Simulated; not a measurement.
**LiO: the band gap up the ladder of functionals**

One table from this session's results is given with a row withheld; the runs are named, their logs left out.

Program: an electronic-structure code. PAW datasets, plane waves. Calculated at 0 K for a non-magnetic cell.

**The cell**

The cell was relaxed beforehand with r2SCAN.

The symmetry is P6_3/mmc (No. 194, hexagonal); a = 3.112 Å, c = 7.595 Å in the conventional setting, 7.96 Å³ an atom. Around Li lie 6 O at 2.12 Å; around Li lie 6 O at 1.95 Å; around O lie 1 O at 1.53 Å and 6 Li at 1.95–2.12 Å.

As a file:

```cif
data_structure
_symmetry_space_group_name_H-M 'P6_3/mmc'
_symmetry_Int_Tables_number 194
_cell_length_a 3.1118
_cell_length_b 3.1118
_cell_length_c 7.5954
_cell_angle_alpha 90.000
_cell_angle_beta 90.000
_cell_angle_gamma 120.000
_cell_volume 63.70
loop_
_atom_site_label
_atom_site_type_symbol
_atom_site_symmetry_multiplicity
_atom_site_Wyckoff_symbol
_atom_site_fract_x
_atom_site_fract_y
_atom_site_fract_z
_atom_site_occupancy
Li1 Li 2 a 0.00000 0.00000 0.00000 1
Li2 Li 2 c 0.33333 0.66667 0.25000 1
O1 O 4 f 0.33333 0.66667 0.64940 1
```

The first run:

Contents of input.yaml:

```yaml
crystal:
  lattice:
    - [3.1118157998, 0.0, 0.0]
    - [-1.5559078999, 2.6949115346, 0.0]
    - [0.0, 0.0, 7.5954007063]
  atoms:
    - { symbol: Li, position: [0.0, 0.0, 0.0] }
    - { symbol: Li, position: [0.0, 0.0, 0.5] }
    - { symbol: Li, position: [0.3333333333, 0.6666666667, 0.25] }
    - { symbol: Li, position: [0.6666666667, 0.3333333333, 0.75] }
    - { symbol: O, position: [0.3333333333, 0.6666666667, 0.6493997888] }
    - { symbol: O, position: [0.6666666667, 0.3333333333, 0.1493997888] }
    - { symbol: O, position: [0.6666666667, 0.3333333333, 0.3506002112] }
    - { symbol: O, position: [0.3333333333, 0.6666666667, 0.8506002112] }
kpoints:
  mp_grid: { grid: [12, 12, 4] }
  band_path:
    path:
      - [[0.0, 0.0, 0.0], [0.5, 6.959873390654e-17, -7.318442810372e-19], [0.3333333333333, 0.3333333333333, -1.46368856209e-18], [0.0, 0.0, 0.0], [1.780242450259e-46, -1.545634524875e-36, 0.5], [0.5, 6.950646183796e-17, 0.5], [0.3333333333333, 0.3333333333333, 0.5], [1.780242450259e-46, -1.545634524875e-36, 0.5]]
      - [[0.5, 6.950646183796e-17, 0.5], [0.5, 6.959873390654e-17, -7.318442810372e-19]]
      - [[0.3333333333333, 0.3333333333333, 0.5], [0.3333333333333, 0.3333333333333, -1.46368856209e-18]]
    npoints: 10
hamiltonian:
  xc: pbe
scf:
  occupations: { method: fermi_dirac, width: 0.02 }
  n_extra_bands: 6
output:
  forces: true
  stress: true
  eigenvalues: true
  write_density: true
  write_potential: true
  elf: true
  volumetric_format: npy
```

Run with:

```
> dft run input.yaml --threads 4 --pin off --max-ram 6451MiB --backend cpu --events-out ev --progress --plain --runs-dir out
```

Steps of the session up to this table: PBE bands along the symmetry lines; Single point with r2SCAN; Single point with HSE06; PBE0 at the same geometry.

One table of the session follows, with a row left open; its other results are not shown here.

```
 level  gap (eV)
   PBE      2.23
r2SCAN         ?
 HSE06      4.44
  PBE0      5.21
```

**Question.** Estimate the row for r2SCAN.

The run gave: gap (eV): 2.83. In the column «gap (eV)» it lies between PBE (2.23) and HSE06 (4.44).

Meshes: PBE 12×12×4, r2SCAN 12×12×4, HSE06 6×6×2, PBE0 6×6×2

PBE gives the least gap, 2.23 eV, and PBE0 the largest, 5.21 eV. PBE reaches 50 % of the HSE06 value, and r2SCAN 64 %. PBE0 lies 0.77 eV above HSE06, which differs from it by screening the long-range exchange.

Caveats from the session: Warnings in the runs' records: stress scf threshold loose, stress exchange threshold loose.

Wall time of the runs with 8 atoms in the input: PBE band structure, 1.6 s; r2SCAN single point, 2.2 s; PBE0 single point, 18 s; HSE06 single point, 18 s. They ran on 4 threads of Intel Xeon Platinum 8488C (Sapphire Rapids). Each time covers all that its run computed. The hosts were shared, so the times are rough. The program was a development build.
